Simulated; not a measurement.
# CuCl2: the effect of functional

CuCl2:

```
CELL_PARAMETERS angstrom
-2.29908 2.29908 6.99445
2.29908 -2.29908 6.99445
2.29908 2.29908 -6.99445
ATOMIC_POSITIONS crystal
Cu 0.00000 0.00000 0.00000
Cl 0.00000 0.50000 0.50000
Cl 0.50000 0.00000 0.50000
```

Measurements of this composition are mostly on another form, of space group No. 12.

The cell isn't the ideal one: volume scaled by 1.06.

Alike in all runs:

```yaml
Program: an electronic-structure code
Task: single point
Potentials_or_basis: built-in PAW
k_mesh: 8 × 8 × 8
Occupations: fermi-dirac, width 0.05 eV
Spin: no spin polarisation
```

```csv
functional,cutoff,pressure (GPa)
LDA,420 eV (not typed: the program's choice for these potentials),?
PBEsol,420 eV (not typed: the program's choice for these potentials),-1.9
r2SCAN,500 eV (not typed: the program's choice for these potentials),-1.4
```

**Question.** What does the run with functional LDA give?

**Answer.** Pressure -2.8 GPa.

Caveats: an odd number of electrons without spin polarisation forces a metal; a magnetic or distorted state may lie lower; the run has no spin polarisation; the PAW data sets come from PBE, with cores solved anew for the run's functional, which leaves a small shift of forces and pressure.

Wall time of the runs with 3 atoms in the input: PBEsol single point, 8 s; LDA single point, 12 s; r2SCAN single point, 30 s. They ran on one thread of Intel Xeon at 2.3 GHz. This isn't a like-for-like benchmark. The hosts were shared with other jobs. The program was a development build.
